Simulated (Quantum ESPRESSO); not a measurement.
# Li2S (Fm-3m) in Quantum ESPRESSO: further runs, part 2 of 3

Quantum ESPRESSO 7.5. Earlier steps stand in the parts before.

**3. Phonons and Raman activities, PBEsol**

pw.in

```
&CONTROL
  calculation = 'scf'
  prefix = 'pwscf'
  outdir = './tmp'
  pseudo_dir = './pseudo'
  tprnfor = .true.
  tstress = .true.
  disk_io = 'low'
/
&SYSTEM
  ibrav = 0
  nat = 3
  ntyp = 2
  ecutwfc = 45
  ecutrho = 360
  nbnd = 12
  occupations = 'smearing'
  smearing = 'fd'
  degauss = 0.00367493
/
&ELECTRONS
  conv_thr = 6d-10
  electron_maxstep = 120
  mixing_beta = 0.5
/
ATOMIC_SPECIES
S     32.0600 s_pbesol_v1.4.uspp.F.UPF
Li     6.9400 li_pbesol_v1.4.uspp.F.UPF
CELL_PARAMETERS angstrom
   0.0000000000    2.8445000000    2.8445000000
   2.8445000000    0.0000000000    2.8445000000
   2.8445000000    2.8445000000    0.0000000000
ATOMIC_POSITIONS crystal
S      0.0000000000    0.0000000000    0.0000000000
Li     0.7500000000    0.7500000000    0.7500000000
Li     0.2500000000    0.2500000000    0.2500000000
K_POINTS automatic
4 4 4 1 1 1
```

relax.in

```
&CONTROL
  calculation = 'vc-relax'
  prefix = 'pwscf'
  outdir = './tmp'
  pseudo_dir = './pseudo'
  tprnfor = .true.
  tstress = .true.
  disk_io = 'low'
  nstep = 40
  forc_conv_thr = 0.0001
  etot_conv_thr = 1d-06
/
&SYSTEM
  ibrav = 0
  nat = 3
  ntyp = 2
  ecutwfc = 45
  ecutrho = 360
  nbnd = 12
  occupations = 'smearing'
  smearing = 'fd'
  degauss = 0.00367493
/
&ELECTRONS
  conv_thr = 6d-10
  electron_maxstep = 120
  mixing_beta = 0.5
/
&IONS
  ion_dynamics = 'bfgs'
/
&CELL
  cell_dynamics = 'bfgs'
  press = 0
  press_conv_thr = 0.2
/
ATOMIC_SPECIES
S     32.0600 s_pbesol_v1.4.uspp.F.UPF
Li     6.9400 li_pbesol_v1.4.uspp.F.UPF
CELL_PARAMETERS angstrom
   0.0000000000    2.8445000000    2.8445000000
   2.8445000000    0.0000000000    2.8445000000
   2.8445000000    2.8445000000    0.0000000000
ATOMIC_POSITIONS crystal
S      0.0000000000    0.0000000000    0.0000000000
Li     0.7500000000    0.7500000000    0.7500000000
Li     0.2500000000    0.2500000000    0.2500000000
K_POINTS automatic
4 4 4 1 1 1
```

scf2.in

```
&CONTROL
  calculation = 'scf'
  prefix = 'pwscf'
  outdir = './tmp'
  pseudo_dir = './pseudo'
  tprnfor = .true.
  tstress = .true.
  disk_io = 'low'
/
&SYSTEM
  ibrav = 0
  nat = 3
  ntyp = 2
  ecutwfc = 45
  ecutrho = 360
  nbnd = 12
  occupations = 'fixed'
/
&ELECTRONS
  conv_thr = 1d-13
  electron_maxstep = 120
  mixing_beta = 0.5
  startingpot = 'file'
  startingwfc = 'file'
/
ATOMIC_SPECIES
S     32.0600 s_pbesol_v1.4.uspp.F.UPF
Li     6.9400 li_pbesol_v1.4.uspp.F.UPF
CELL_PARAMETERS angstrom
   0.0000000000    2.8272379364    2.8272379364
   2.8272379364    0.0000000000    2.8272379364
   2.8272379364    2.8272379364    0.0000000000
ATOMIC_POSITIONS crystal
S      0.0000000000    0.0000000000    0.0000000000
Li     0.7500000000    0.7500000000    0.7500000000
Li     0.2500000000    0.2500000000    0.2500000000
K_POINTS automatic
4 4 4 1 1 1
```

ph.in

```
raman of Li2S
&INPUTPH
  prefix = 'pwscf'
  outdir = './tmp'
  tr2_ph = 1d-16
  fildyn = 'dyn'
  niter_ph = 60
  alpha_mix(1) = 0.7
  epsil = .true.
/
0.0000000000 0.0000000000 0.0000000000
```

dynmat.in

```
&INPUT
  fildyn = 'dyn'
  asr = 'crystal'
  lperm = .true.
  filout = 'dynmat.disp'
  fileig = 'dynmat.eig'
/
```

dynmat_lo.in

```
&INPUT
  fildyn = 'dyn'
  asr = 'crystal'
  filout = 'dynmat_lo.disp'
  fileig = 'dynmat_lo.eig'
  q(1) = 0
  q(2) = 0
  q(3) = 1
/
```

scf_1x+.in

```
&CONTROL
  calculation = 'scf'
  prefix = 'pwscf'
  outdir = './tmp'
  pseudo_dir = './pseudo'
  tprnfor = .true.
  disk_io = 'low'
/
&SYSTEM
  ibrav = 0
  nat = 3
  ntyp = 2
  ecutwfc = 45
  ecutrho = 360
  nbnd = 12
  occupations = 'fixed'
/
&ELECTRONS
  conv_thr = 1d-12
  electron_maxstep = 120
  mixing_beta = 0.5
/
ATOMIC_SPECIES
S     32.0600 s_pbesol_v1.4.uspp.F.UPF
Li     6.9400 li_pbesol_v1.4.uspp.F.UPF
CELL_PARAMETERS angstrom
   0.0000000000    2.8272379364    2.8272379364
   2.8272379364    0.0000000000    2.8272379364
   2.8272379364    2.8272379364    0.0000000000
ATOMIC_POSITIONS crystal
S     -0.0026527658    0.0026527658    0.0026527658
Li     0.7500000000    0.7500000000    0.7500000000
Li     0.2500000000    0.2500000000    0.2500000000
K_POINTS automatic
4 4 4 1 1 1
```

eps_1x+.in

```
dielectric tensor, atom 1 moved
&INPUTPH
  prefix = 'pwscf'
  outdir = './tmp'
  tr2_ph = 1d-15
  epsil = .true.
  trans = .false.
  zeu = .false.
/
0.0 0.0 0.0
```

scf_1x-.in

```
&CONTROL
  calculation = 'scf'
  prefix = 'pwscf'
  outdir = './tmp'
  pseudo_dir = './pseudo'
  tprnfor = .true.
  disk_io = 'low'
/
&SYSTEM
  ibrav = 0
  nat = 3
  ntyp = 2
  ecutwfc = 45
  ecutrho = 360
  nbnd = 12
  occupations = 'fixed'
/
&ELECTRONS
  conv_thr = 1d-12
  electron_maxstep = 120
  mixing_beta = 0.5
/
ATOMIC_SPECIES
S     32.0600 s_pbesol_v1.4.uspp.F.UPF
Li     6.9400 li_pbesol_v1.4.uspp.F.UPF
CELL_PARAMETERS angstrom
   0.0000000000    2.8272379364    2.8272379364
   2.8272379364    0.0000000000    2.8272379364
   2.8272379364    2.8272379364    0.0000000000
ATOMIC_POSITIONS crystal
S      0.0026527658   -0.0026527658   -0.0026527658
Li     0.7500000000    0.7500000000    0.7500000000
Li     0.2500000000    0.2500000000    0.2500000000
K_POINTS automatic
4 4 4 1 1 1
```

eps_1x-.in

```
dielectric tensor, atom 1 moved
&INPUTPH
  prefix = 'pwscf'
  outdir = './tmp'
  tr2_ph = 1d-15
  epsil = .true.
  trans = .false.
  zeu = .false.
/
0.0 0.0 0.0
```

Potentials or basis: GBRV 1.5 PBEsol.

Launch:

```console
$ OMP_NUM_THREADS=1 pw.x -in pw.in > pw.out
$ OMP_NUM_THREADS=1 pw.x -in relax.in > relax.out
$ OMP_NUM_THREADS=1 pw.x -in scf2.in > scf2.out
$ OMP_NUM_THREADS=1 ph.x -in ph.in > ph.out
$ OMP_NUM_THREADS=1 dynmat.x -in dynmat.in > dynmat.out
$ OMP_NUM_THREADS=1 dynmat.x -in dynmat_lo.in > dynmat_lo.out
$ OMP_NUM_THREADS=1 pw.x -in scf_1x+.in > scf_1x+.out
$ OMP_NUM_THREADS=1 ph.x -in eps_1x+.in > eps_1x+.out
$ OMP_NUM_THREADS=1 pw.x -in scf_1x-.in > scf_1x-.out
$ OMP_NUM_THREADS=1 ph.x -in eps_1x-.in > eps_1x-.out
$ OMP_NUM_THREADS=1 pw.x -in scf_1y+.in > scf_1y+.out
$ OMP_NUM_THREADS=1 ph.x -in eps_1y+.in > eps_1y+.out
$ OMP_NUM_THREADS=1 pw.x -in scf_1y-.in > scf_1y-.out
$ OMP_NUM_THREADS=1 ph.x -in eps_1y-.in > eps_1y-.out
$ OMP_NUM_THREADS=1 pw.x -in scf_1z+.in > scf_1z+.out
$ OMP_NUM_THREADS=1 ph.x -in eps_1z+.in > eps_1z+.out
$ OMP_NUM_THREADS=1 pw.x -in scf_1z-.in > scf_1z-.out
$ OMP_NUM_THREADS=1 ph.x -in eps_1z-.in > eps_1z-.out
$ OMP_NUM_THREADS=1 pw.x -in scf_2x+.in > scf_2x+.out
$ OMP_NUM_THREADS=1 ph.x -in eps_2x+.in > eps_2x+.out
$ OMP_NUM_THREADS=1 pw.x -in scf_2x-.in > scf_2x-.out
$ OMP_NUM_THREADS=1 ph.x -in eps_2x-.in > eps_2x-.out
$ OMP_NUM_THREADS=1 pw.x -in scf_2y+.in > scf_2y+.out
$ OMP_NUM_THREADS=1 ph.x -in eps_2y+.in > eps_2y+.out
$ OMP_NUM_THREADS=1 pw.x -in scf_2y-.in > scf_2y-.out
$ OMP_NUM_THREADS=1 ph.x -in eps_2y-.in > eps_2y-.out
$ OMP_NUM_THREADS=1 pw.x -in scf_2z+.in > scf_2z+.out
$ OMP_NUM_THREADS=1 ph.x -in eps_2z+.in > eps_2z+.out
$ OMP_NUM_THREADS=1 pw.x -in scf_2z-.in > scf_2z-.out
$ OMP_NUM_THREADS=1 ph.x -in eps_2z-.in > eps_2z-.out
```

pw.out:

```text
This program is part of the open-source Quantum ESPRESSO suite
     for quantum simulation of materials; please cite
[... 9 lines left out ...]
     --------------------
     sticks:   dense  smooth     PW     G-vecs:    dense   smooth      PW
     Sum        1417     721    211                35749    12627    2109

     Using Slab Decomposition

     bravais-lattice index     =            0
     lattice parameter (alat)  =       7.6019  a.u.
     unit-cell volume          =     310.6307 (a.u.)^3
     number of atoms/cell      =            3
     number of atomic types    =            2
     number of electrons       =        12.00
     number of Kohn-Sham states=           12
     kinetic-energy cutoff     =      45.0000  Ry
     charge density cutoff     =     360.0000  Ry
     scf convergence threshold =      6.0E-10
     mixing beta               =       0.5000
     number of iterations used =            8  plain     mixing
     Exchange-correlation= SLA  PW   PSX  PSC
                           (   1   4  10   8   0   0   0)

     celldm(1)=   7.601859  celldm(2)=   0.000000  celldm(3)=   0.000000
     celldm(4)=   0.000000  celldm(5)=   0.000000  celldm(6)=   0.000000

     crystal axes: (cart. coord. in units of alat)
               a(1) = (   0.000000   0.707107   0.707107 )
               a(2) = (   0.707107   0.000000   0.707107 )
               a(3) = (   0.707107   0.707107   0.000000 )

     reciprocal axes: (cart. coord. in units 2 pi/alat)
               b(1) = ( -0.707107  0.707107  0.707107 )
               b(2) = (  0.707107 -0.707107  0.707107 )
               b(3) = (  0.707107  0.707107 -0.707107 )

     PseudoPot. # 1 for S  read from file:
     s_pbesol_v1.4.uspp.F.UPF
     Pseudo is Ultrasoft + core correction, Zval =  6.0
     Generated by new atomic code, or converted to UPF format
     Using radial grid of  907 points,  6 beta functions with:
                l(1) =   0
                l(2) =   0
                l(3) =   1
                l(4) =   1
                l(5) =   2
                l(6) =   2
     Q(r) pseudized with  8 coefficients,  rinner =    1.300   1.300   1.300
                                                       1.300   1.300

     PseudoPot. # 2 for Li read from file:
     li_pbesol_v1.4.uspp.F.UPF
     Pseudo is Ultrasoft, Zval =  3.0
     Generated by new atomic code, or converted to UPF format
     Using radial grid of  751 points,  5 beta functions with:
                l(1) =   0
                l(2) =   0
                l(3) =   0
                l(4) =   1
                l(5) =   1
     Q(r) pseudized with 10 coefficients,  rinner =    1.150   1.150   1.150

     atomic species   valence    mass     pseudopotential
     S                 6.00    32.06000     S ( 1.00)
     Li                3.00     6.94000     Li( 1.00)

     48 Sym. Ops., with inversion, found

   Cartesian axes

     site n.     atom                  positions (alat units)
         1        S      tau(   1) = (   0.0000000   0.0000000   0.0000000  )
         2        Li     tau(   2) = (   1.0606602   1.0606602   1.0606602  )
         3        Li     tau(   3) = (   0.3535534   0.3535534   0.3535534  )

     number of k points=    10  Fermi-Dirac smearing, width (Ry)=  0.0037
                       cart. coord. in units 2pi/alat
        k(    1) = (   0.0883883   0.0883883   0.0883883), wk =   0.0625000
        k(    2) = (   0.2651650   0.2651650  -0.0883883), wk =   0.1875000
        k(    3) = (  -0.2651650  -0.2651650   0.4419417), wk =   0.1875000
        k(    4) = (  -0.0883883  -0.0883883   0.2651650), wk =   0.1875000
        k(    5) = (   0.4419417   0.0883883   0.0883883), wk =   0.1875000
        k(    6) = (  -0.0883883  -0.4419417   0.6187184), wk =   0.3750000
        k(    7) = (   0.0883883  -0.2651650   0.4419417), wk =   0.3750000
        k(    8) = (  -0.6187184   0.0883883   0.0883883), wk =   0.1875000
        k(    9) = (   0.2651650   0.2651650   0.2651650), wk =   0.0625000
        k(   10) = (  -0.2651650  -0.2651650   0.7954951), wk =   0.1875000

     Dense  grid:    35749 G-vectors     FFT dimensions: (  45,  45,  45)

     Smooth grid:    12627 G-vectors     FFT dimensions: (  36,  36,  36)

     Initial potential from superposition of free atoms

     starting charge      11.0983, renormalised to      12.0000
     Starting wfcs are   14 randomized atomic wfcs

     Self-consistent Calculation

     iteration #  1     ecut=    45.00 Ry     beta= 0.50
     Davidson diagonalization with overlap
     ethr =  1.00E-02,  avg # of iterations =  5.3

     Threshold (ethr) on eigenvalues was too large:
     Diagonalizing with lowered threshold

     Davidson diagonalization with overlap
     ethr =  6.63E-04,  avg # of iterations =  1.3

     total energy              =     -53.05530259 Ry
     estimated scf accuracy    <       0.08102754 Ry

     iteration #  2     ecut=    45.00 Ry     beta= 0.50
     Davidson diagonalization with overlap
     ethr =  6.75E-04,  avg # of iterations =  1.0

     total energy              =     -53.04711045 Ry
     estimated scf accuracy    <       0.01620860 Ry

     iteration #  3     ecut=    45.00 Ry     beta= 0.50
     Davidson diagonalization with overlap
     ethr =  1.35E-04,  avg # of iterations =  2.8

     total energy              =     -53.04939414 Ry
     estimated scf accuracy    <       0.00008580 Ry

     iteration #  4     ecut=    45.00 Ry     beta= 0.50
     Davidson diagonalization with overlap
     ethr =  7.15E-07,  avg # of iterations =  7.7

     total energy              =     -53.04968082 Ry
     estimated scf accuracy    <       0.00005125 Ry

     iteration #  5     ecut=    45.00 Ry     beta= 0.50
     Davidson diagonalization with overlap
     ethr =  4.27E-07,  avg # of iterations =  2.2

     total energy              =     -53.04965197 Ry
     estimated scf accuracy    <       0.00006412 Ry

     iteration #  6     ecut=    45.00 Ry     beta= 0.50
     Davidson diagonalization with overlap
     ethr =  4.27E-07,  avg # of iterations =  1.2

     total energy              =     -53.04965428 Ry
     estimated scf accuracy    <       0.00000114 Ry

     iteration #  7     ecut=    45.00 Ry     beta= 0.50
     Davidson diagonalization with overlap
     ethr =  9.46E-09,  avg # of iterations =  4.0

     total energy              =     -53.04965580 Ry
     estimated scf accuracy    <       0.00000007 Ry

     iteration #  8     ecut=    45.00 Ry     beta= 0.50
     Davidson diagonalization with overlap
     ethr =  6.08E-10,  avg # of iterations =  2.9

     total energy              =     -53.04965569 Ry
     estimated scf accuracy    <       0.00000021 Ry

     iteration #  9     ecut=    45.00 Ry     beta= 0.50
     Davidson diagonalization with overlap
     ethr =  6.08E-10,  avg # of iterations =  2.0

     total energy              =     -53.04965570 Ry
     estimated scf accuracy    <          9.5E-09 Ry

     iteration # 10     ecut=    45.00 Ry     beta= 0.50
     Davidson diagonalization with overlap
     ethr =  7.92E-11,  avg # of iterations =  2.2

     total energy              =     -53.04965570 Ry
     estimated scf accuracy    <          2.0E-09 Ry

     iteration # 11     ecut=    45.00 Ry     beta= 0.50
     Davidson diagonalization with overlap
     ethr =  1.63E-11,  avg # of iterations =  1.6

     total energy              =     -53.04965570 Ry
     estimated scf accuracy    <          1.8E-09 Ry

     iteration # 12     ecut=    45.00 Ry     beta= 0.50
     Davidson diagonalization with overlap
     ethr =  1.52E-11,  avg # of iterations =  1.1

     End of self-consistent calculation

          k = 0.0884 0.0884 0.0884 (  1564 PWs)   bands (ev):

   -41.2593 -41.2165  -8.7251   1.6313   2.1566   2.1566   6.8103   8.6222
     8.6222   8.7398  12.3469  12.3469

          k = 0.2652 0.2652-0.0884 (  1575 PWs)   bands (ev):

   -41.2504 -41.2244  -8.4835   0.1945   1.4321   1.9455   8.0131   8.8413
     9.3009   9.9107  11.0216  13.8634

          k =-0.2652-0.2652 0.4419 (  1581 PWs)   bands (ev):

   -41.2400 -41.2341  -8.3242  -0.5537   1.4544   1.5621   8.0749   8.8959
     9.2075  10.7621  13.2428  14.6970

          k =-0.0884-0.0884 0.2652 (  1581 PWs)   bands (ev):

   -41.2548 -41.2204  -8.5892   0.8631   1.7238   1.8619   7.3684   8.8641
     9.3172   9.3568  11.1336  13.2902

          k = 0.4419 0.0884 0.0884 (  1586 PWs)   bands (ev):

   -41.2484 -41.2259  -8.3863   0.2885   1.2083   1.2173   6.7384   9.2303
    10.3645  10.5938  12.3627  14.8347

          k =-0.0884-0.4419 0.6187 (  1589 PWs)   bands (ev):

   -41.2398 -41.2339  -8.2259  -0.0034   0.5387   0.9132   7.1759   9.7936
    10.5341  12.2050  12.4111  14.0640

          k = 0.0884-0.2652 0.4419 (  1583 PWs)   bands (ev):

   -41.2442 -41.2300  -8.3328  -0.1522   0.9978   1.4722   7.8415   8.9234
    10.1625  10.5833  12.1446  14.5377

          k =-0.6187 0.0884 0.0884 (  1590 PWs)   bands (ev):

   -41.2439 -41.2298  -8.2344   0.0959   0.6571   0.9091   5.9666   9.4697
    12.0567  12.1628  13.7972  14.6889

          k = 0.2652 0.2652 0.2652 (  1592 PWs)   bands (ev):

   -41.2461 -41.2284  -8.4148  -0.3635   1.7937   1.7937   8.0318   8.8344
     8.8344  10.2663  13.0654  13.0654

          k =-0.2652-0.2652 0.7955 (  1574 PWs)   bands (ev):

   -41.2382 -41.2357  -8.2659  -0.2769   0.7036   1.3927   7.5894   9.7314
    10.3519  11.4295  12.3326  12.6290

     the Fermi energy is     4.6296 ev

!    total energy              =     -53.04965570 Ry
     estimated scf accuracy    <          4.5E-10 Ry
     smearing contrib. (-TS)   =      -0.00000000 Ry
     internal energy E=F+TS    =     -53.04965570 Ry

     The total energy is F=E-TS. E is the sum of the following terms:
     one-electron contribution =     -17.35709084 Ry
     hartree contribution      =       9.64753860 Ry
     xc contribution           =     -15.11522630 Ry
     ewald contribution        =     -30.22487716 Ry

     convergence has been achieved in  12 iterations

     Forces acting on atoms (cartesian axes, Ry/au):

     atom    1 type  1   force =     0.00000000    0.00000000   -0.00000000
     atom    2 type  2   force =     0.00000000   -0.00000000    0.00000000
     atom    3 type  2   force =    -0.00000000    0.00000000   -0.00000000

     Total force =     0.000000     Total SCF correction =     0.000000

     Computing stress (Cartesian axis) and pressure

          total   stress  (Ry/bohr**3)                   (kbar)     P=       -7.38
  -0.00005018  -0.00000000  -0.00000000           -7.38       -0.00       -0.00
  -0.00000000  -0.00005018  -0.00000000           -0.00       -7.38       -0.00
  -0.00000000  -0.00000000  -0.00005018           -0.00       -0.00       -7.38

=------------------------------------------------------------------------------=
   JOB DONE.
=------------------------------------------------------------------------------=
```

Run time: 23 min. Hardware: 1 thread of Arm Neoverse V1, shared host; peak memory 0.17 GiB.

What came out:

* Free energy: -721.7793 eV
* Relaxed volume: 15.07 Å³/atom
* Relaxed cell: a = 3.998 Å, b = 3.998 Å, c = 3.998 Å, α = 60.00°, β = 60.00°, γ = 60.00°
* Space group after relaxing (to 0.05 Å): Fm-3m (No. 225)
* Pressure after relaxing: 0.0 GPa
* Electronic dielectric tensor (diagonal): 3.96
* Born charges (mean of the diagonal): S -1.87; Li +0.93 e
* Highest phonon frequency at Γ, LO-TO splitting left out: 385 cm⁻¹
* Static dielectric tensor (diagonal): 7.46

Step by step:
| step | energy change (eV) | largest force (eV/Å) | pressure (GPa) | volume (Å³) |
| --- | --- | --- | --- | --- |
| 1 | 0.0000 | 0.0000 | -0.74 | 46.03 |
| 2 | -0.0007 | 0.0000 | -0.59 | 45.86 |
| 3 | -0.0015 | 0.0000 | -0.37 | 45.60 |
| 4 | -0.0020 | 0.0000 | -0.01 | 45.21 |
| 5 | -0.0020 | 0.0000 | 0.00 | 45.20 |

Final structure:
```xyz
3
Lattice="0.0000 2.8272 2.8272 2.8272 0.0000 2.8272 2.8272 2.8272 0.0000" Properties=species:S:1:pos:R:3 pbc="T T T"
S     0.0000    0.0000    0.0000
Li    4.2409    4.2409    4.2409
Li    1.4136    1.4136    1.4136
```

Phonon frequencies in cm⁻¹ (negative: imaginary):
```
              q point                       frequencies
(0.000, 0.000, 0.000)  -9 -9 -9 335 335 335 385 385 385
```

Electronic dielectric tensor:
```
3.96 0.00 0.00
0.00 3.96 0.00
0.00 0.00 3.96
```

Born effective charge tensors (e):
atom 1, S
```
-1.87  0.00  0.00
 0.00 -1.87  0.00
 0.00  0.00 -1.87
```
atom 2, Li
```
0.93 0.00 0.00
0.00 0.93 0.00
0.00 0.00 0.93
```
atom 3, Li
```
0.93 0.00 0.00
0.00 0.93 0.00
0.00 0.00 0.93
```

Optical modes at Γ, degenerate ones joined, polar ones without the macroscopic field:
| cm⁻¹ | components | symmetry | active in | IR intensity, summed ((D/Å)²/amu) |
| --- | --- | --- | --- | --- |
| 335 | 3 | T1u | IR | 24.85 |
| 385 | 3 | T2g | Raman | 0.00 |

Zone-centre frequencies without and with the macroscopic field along z (cm⁻¹):
```tsv
	optical modes in rising order
without	335 335 335 385 385 385
with the field	335 335 385 385 385 459
```

Static dielectric tensor, electrons and zone-centre modes:
```
7.46 0.00 0.00
0.00 7.46 0.00
0.00 0.00 7.46
```

Non-resonant Raman activities from finite differences of the dielectric tensor, degenerate modes summed:
```tsv
cm⁻¹	modes	symmetry	activity (Å⁴/amu)
335	3	T1u	0.0
385	3	T2g	12.5
```

Volume times the derivative of the susceptibility by an atom's move (Å²), components over 0.05:
```csv
atom,move,component,value
2 Li,x,yz,-0.83
2 Li,y,xz,-0.83
2 Li,z,xy,-0.83
3 Li,x,yz,0.83
3 Li,y,xz,0.83
3 Li,z,xy,0.83
```

Caveat: the k mesh is coarse.

[end of part 2 of 3]
